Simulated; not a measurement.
Crystal: TaRu.

```
CELL_PARAMETERS angstrom
3.18700 0.00000 0.00000
0.00000 3.18700 0.00000
0.00000 0.00000 3.18700
ATOMIC_POSITIONS crystal
Ta 0.50000 0.50000 0.50000
Ru 0.00000 0.00000 0.00000
```

Base run:

- Program: an electronic-structure code
- Functional: PBEsol
- Potentials or basis: built-in PAW
- Cutoff: 420 eV (not typed: the program's choice for these potentials)
- k mesh: 8 × 8 × 8
- Occupations: fermi-dirac, width 0.05 eV
- Spin: no spin polarisation

Its results: band gap on the k mesh none (metal or under the smearing width); pressure -10.7 GPa.

After a change of settings the same cell gave: band gap on the k mesh none (metal or under the smearing width); pressure -10.1 GPa. Which change was it?
A. functional from PBEsol to r2SCAN; cutoff from 420 eV (not typed: the program's choice for these potentials) to 500 eV (not typed: the program's choice for these potentials); k mesh from 8 × 8 × 8 to 5 × 5 × 5
B. functional from PBEsol to r2SCAN0; cutoff from 420 eV (not typed: the program's choice for these potentials) to 500 eV (not typed: the program's choice for these potentials); k mesh from 8 × 8 × 8 to 5 × 5 × 5
C. k mesh from 8 × 8 × 8 to 5 × 5 × 5
D. functional from PBEsol to HSE06; k mesh from 8 × 8 × 8 to 5 × 5 × 5

D.

Caveats: some runs use coarse meshes; the PAW data sets come from PBE, with cores solved anew for the run's functional, which leaves a small shift of forces and pressure; spin-orbit coupling is left out, which moves the levels of the heavy elements (some runs); the thresholds are loose for stress (some runs).

Cost: 8 timed runs behind this (inputs of 2 atoms) took 1 to 22 s of wall time each (median 5.7 s), on 2 threads of AMD EPYC 7R43 (Zen 3). For example: PBEsol band structure, 2 s; PBEsol band structure with spin-orbit coupling, 9.5 s. Launch command: `dft run input.yaml --threads 2 --pin off --max-ram 5632MiB --backend cpu --events-out ev --progress --plain --runs-dir out`. This isn't a like-for-like benchmark. The hosts were shared, so the times are rough. The program was a development build.
